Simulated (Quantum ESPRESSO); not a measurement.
The system is Si.

```
Si
1.0
    -2.37137    2.37137    1.32927
     2.37137   -2.37137    1.32927
     2.37137    2.37137   -1.32927
Si
2
Direct
  0.50000 0.50000 0.00000
  0.25000 0.75000 0.50000
```

This isn't the form of Si at room conditions, which is diamond.

| Property | Result |
| --- | --- |
| Program | Quantum ESPRESSO 7.5 |
| Task | single point |
| Functional | PBE |
| Potentials or basis | SSSP 1.3 efficiency PBE |
| Cutoff | 748 eV |
| Density cutoff | 5987 eV |
| k mesh | 11 × 11 × 11 |
| Occupations | fermi-dirac, width 0.05 eV |
| Spin | no spin polarisation |

On this cell: pressure 3.2 GPa; largest force under 0.003 eV/Å; band gap on the k mesh none (metal or under the smearing width).

The same run follows on a disturbed copy (atoms moved at random, drawn with an rms of 0.05 Å):

```
Si
1.0
    -2.37137    2.37137    1.32927
     2.37137   -2.37137    1.32927
     2.37137    2.37137   -1.32927
Si
2
Direct
  0.50062 0.50499 0.99094
  0.25566 0.75901 0.49494
```

Q: What does the disturbed cell give?

A: The energy (extrapolated to zero smearing) moves by +0.3 meV/atom; pressure 3.2 GPa; largest force 0.080 eV/Å; band gap on the k mesh none (metal or under the smearing width).

Forces on the atoms (eV/Å):
```
Si   0.042  0.068  0.005
Si  -0.042 -0.068 -0.005
```

Stress tensor (GPa, compression positive):
```
 3.91 -0.02  0.03
-0.02  3.69 -0.04
 0.03 -0.04  2.05
```

Timing: of two timed runs behind this (PBE single point; inputs of 2 atoms), the shorter took 29 s of wall time and the longer 77 s, on one thread of AMD EPYC 7R13 (Zen 3) or Arm Neoverse V2. Launch command of the longer: `OMP_NUM_THREADS=1 pw.x -in pw.in > pw.out`. The hosts were shared, so the times are rough.
